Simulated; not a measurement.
A relaxation computed with an electronic-structure code, from input to last step.

```yaml
crystal:
  lattice:
    - [1.3295574547, 0.7676203545, 4.1649882815]
    - [-1.3295574547, 0.7676203545, 4.1649882815]
    - [0.0, -1.5352407087, 4.1649882816]
  atoms:
    - { symbol: Cu, position: [0.0, 0.0, 0.0] }
    - { symbol: Pt, position: [0.5, 0.5, 0.5] }
basis:
  ecutwfc: 420
kpoints:
  mp_grid: { grid: [18, 18, 18] }
hamiltonian:
  xc: pbe
scf:
  occupations: { method: gaussian, width: 0.1 }
output:
  forces: true
  stress: true
  eigenvalues: true
relax:
  adjacent_minimum: "off"
  f_tol: 0.01
  max_steps: 30
  cell: { stress_tol: 0.1, fix: [volume] }
```

```bash
dft run input.yaml --threads 1 --pin off --max-ram 2560MiB --backend cpu --events-out ev --progress --plain --runs-dir out
```

Method: DFT PBE, scalar-relativistic, plane waves, PAW.

The volume is held at 0.91 times that of the relaxed cell.

Of 3 frames 3 are shown, positions in Å and forces in eV/Å; the SCF threshold varies from step to step. Steps run on the plane waves of an earlier cell, with a Pulay correction in the pressure. The basis is chosen afresh for the last frame, the zero of the energies, and at times for earlier ones too; energy and pressure step there, also at an unchanged geometry.

```xyz
2
Lattice="1.3296 0.7676 4.1650 -1.3296 0.7676 4.1650 0.0000 -1.5352 4.1650" Properties=species:S:1:pos:R:3:forces:R:3 pbc="T T T" step=1 free_energy_over_end_meV_per_atom=0.03 pressure_GPa=23.64
Cu    0.0000    0.0000    0.0000    0.0000    0.0000    0.0000
Pt    0.0000    0.0000    6.2475    0.0000    0.0000    0.0000
2
Lattice="1.3302 0.7680 4.1607 -1.3302 0.7680 4.1607 0.0000 -1.5360 4.1607" Properties=species:S:1:pos:R:3:forces:R:3 pbc="T T T" step=2 free_energy_over_end_meV_per_atom=0.00 pressure_GPa=23.62
Cu    0.0000    0.0000    0.0000    0.0000    0.0000    0.0000
Pt    0.0000    0.0000    6.2411    0.0000    0.0000    0.0000
2
Lattice="1.3302 0.7680 4.1607 -1.3302 0.7680 4.1607 0.0000 -1.5360 4.1607" Properties=species:S:1:pos:R:3:forces:R:3 pbc="T T T" step=3 free_energy_over_end_meV_per_atom=0.00 pressure_GPa=23.62
Cu    0.0000    0.0000    0.0000    0.0000    0.0000    0.0000
Pt    0.0000    0.0000    6.2411    0.0000    0.0000    0.0000
```

The run took 62 s on 1 thread of Arm Neoverse V2 (shared host), peak memory 0.57 GiB.

Spin–orbit coupling is left out, which can shift energies with elements as heavy as these.